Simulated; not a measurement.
**What DFT gives for GeF$_{2}$**

```
Ge F
1.0
     4.69706    0.00000    0.00000
     0.00000    5.17459    0.00000
     0.00000    0.00000    8.33873
Ge F
4 8
Direct
  0.23400 0.00830 0.13110
  0.26600 0.99170 0.63110
  0.73400 0.49170 0.86890
  0.76600 0.50830 0.36890
  0.97100 0.08300 0.98200
  0.52900 0.91700 0.48200
  0.47100 0.41700 0.01800
  0.02900 0.58300 0.51800
  0.06700 0.24600 0.27900
  0.43300 0.75400 0.77900
  0.56700 0.25400 0.72100
  0.93300 0.74600 0.22100
```

Single point with LDA, collinear spin. Cutoff 420 eV, PAW datasets, 4×4×3 Γ-centred k mesh, methfessel-paxton filling (width 0.2442 eV).

The state carries no moments; the state need not be the lowest.

Problem. What does the stress say?

Solution. The pressure is -2.2 GPa (compression positive), so with the atoms held at these fractions the cell would first shrink. The principal stresses -2.9, -2.0, -1.6 GPa differ, so its shape would change too.

Problem. How is the charge shared?

Solution. Bader charges in e: Ge +1.48, F -0.74. In the mean Ge gives up most and F takes most.

Problem. Describe some of the short contacts.

Solution. Ge–F at 1.79 Å: least valence density 0.89 e/Å³ and ELF 0.32 there. Both are smooth PAW fields, read partly inside the augmentation spheres.

Problem. Where is the largest force?

Solution. The largest is on F5 (and as large on other atoms): 0.40 eV/Å, components (-0.20, 0.16, -0.30). It makes 165° with the line to a nearest neighbour, Ge1 at 1.79 Å, pointing away from it.

Problem. What is the formation energy?

Solution. -2.20 eV an atom against the elements' usual phases (free molecules for gases, crystals otherwise, with no correction for O₂ or N₂), so it is bound against them; other compounds may still compete. Relaxing would lower it.

Problem. Metal or insulator? Give the gap.

Solution. The gap is 3.95 eV, indirect or between spins (the least direct gap found is 4.24 eV).

Problem. Which orbitals make up the band edges?

Solution. Within 0.7 eV of the edges, the states project mainly on Ge s (42 %), F p (35 %) and Ge p (22 %) below the gap and on Ge p (81 %) above it.

Origin: a database entry at a rescaled volume. Caveats: the input typed no starting moments; wide smearing.

Cost: the run behind this (12 atoms in its input) took 94 s of wall time on 2 threads (processor not recorded). Command: `dft run input.yaml --threads 2 --pin off --max-ram 5120MiB --backend cpu --events-out ev --progress --plain --runs-dir out`. The program was a development build.
